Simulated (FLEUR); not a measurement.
Runs of FLEUR MaX-R8.1 (later development tree) on RuRh. It takes space group P-6m2 (No. 187, hexagonal). The conventional cell has a = 2.709 Å, b = 2.709 Å, c = 4.298 Å, α = 90.00°, β = 90.00°, γ = 120.00°. Rh (site symmetry -6m2) has 6 Ru at 2.66 Å and 6 Rh at 2.71 Å as nearest neighbours. Around Ru (site symmetry -6m2) lie 6 Rh at 2.66 Å and 6 Ru at 2.71 Å. The cell comes from a database or a generator and needn't be the stable form of this composition.

| task | level | spin | cell | k mesh | gmax | muffin-tin radii | max iterations | mixing factor | mixer | kmax | mesh quality | gap on the mesh (eV) | V0 of scaled cells (Å³/atom) | B0 (GPa) |
| --- | --- | --- | --- | --- | --- | --- | --- | --- | --- | --- | --- | --- | --- | --- |
| single point | PBEsol | off | as given | 11 × 11 × 6 | 13.4 1/bohr | Rh 2.26, Ru 2.26 bohr | 60 | 0.05 | Anderson | 4.34 1/bohr | not flagged | none | - | - |
| equation of state | LDA | off | as given | 11 × 11 × 6 | 13.4 1/bohr | Rh 2.26, Ru 2.26 bohr | - | - | - | 4.34 1/bohr | not flagged | - | 13.15 | (a) |
| single point | PBEsol | off | atoms moved at random, drawn with an rms of 0.05 Å | 11 × 11 × 6 | 13.4 1/bohr | Rh 2.26, Ru 2.26 bohr | 60 | 0.05 | Anderson | 4.34 1/bohr | not flagged | none | - | - |
| equation of state | PBEsol | off | as given | 11 × 11 × 6 | 13.4 1/bohr | Rh 2.26, Ru 2.26 bohr | - | - | - | 4.34 1/bohr | not flagged | - | 13.40 | 323 |

Alike in all rows: potentials or basis all-electron, FLAPW; smearing fermi-dirac 0.05 eV.

Q: Estimate the missing entries.

A: (a) 345.

Caveats: the cell was scaled at fixed shape and fractional positions, which overstates the stiffness of a crystal with free parameters, most of all of layers and chains (some runs).

A k mesh can miss the band edges, and the runs leave out spin-orbit coupling on Rh, Ru.

A gap of «none» marks a metal or a gap under the smearing width.

Cost: of two of the runs behind this (PBEsol single point; inputs of 2 atoms), the shorter needed 1.9 min of wall time and the longer 20 min, on one thread of Arm Neoverse V2. Launch command: `inpgen -f crystal.txt -profile fastHighL; fleur_MPI`. The hosts were shared with other jobs, which can slow a run.
